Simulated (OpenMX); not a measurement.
## P in OpenMX: the effect of biaxial strain

Crystal: P.

```
CELL_PARAMETERS angstrom
1.58183 -5.24644 0.00000
1.58183 5.24644 0.00000
0.00000 0.00000 4.54364
ATOMIC_POSITIONS crystal
P 0.90414 0.09586 0.58882
P 0.09586 0.90414 0.41118
P 0.59586 0.40414 0.08882
P 0.40414 0.59586 0.91118
```

Alike in all runs:

- Program: OpenMX 3.8.5
- Task: band structure
- Functional: PBE
- Potentials or basis: OpenMX 2013 PBE set, P7.0-s2p2d1f1, grid cutoff 300 Ry
- k mesh: 7 × 7 × 5
- Occupations: fermi-dirac, width 0.05 eV
- Spin: no spin polarisation

```tsv
biaxial strain	gap on the mesh (eV)	pressure (GPa)	largest force (eV/Å)
-4 %	0.05	11.1	1.41
-2 %	0.19	6.9	1.04
0 %	0.27	3.4	0.77
2 %	0.22	0.6	0.65
4 %	?	?	?
```

Task: What does the run with biaxial strain 4 % give?

Result: gap on the mesh 0.18 eV; pressure -1.7 GPa; largest force 0.66 eV/Å.

Worked out: A parabola through the other rows of the gap on the mesh, of slope -0.0892 eV per % there, extrapolates to 0.09 eV, against the run's 0.18. A parabola through the other rows of the pressure, of slope -0.875 GPa per % there, extrapolates to -1.5 GPa, against the run's -1.7. A parabola through the other rows of the largest force, of slope 0.0287 eV/Å per % there, extrapolates to 0.64 eV/Å, against the run's 0.66.

Caveats: the basis of atomic orbitals isn't converged, which shifts pressures, moduli and gaps; the mesh misses the band edges, which the band path finds closer together (some runs); forces of over 1 eV/Å show positions far from the minimum, so gaps and moduli don't describe the material at rest (some runs).

Timing: 5 timed runs behind this (PBE band structure; inputs of 4 atoms) needed 2 to 2.6 min of wall time each (median 2.1 min), on one thread of AMD EPYC 7R43 (Zen 3). Launch command: `openmx P.dat -nt 1 > P.std`. The hosts were shared, so the times are rough.
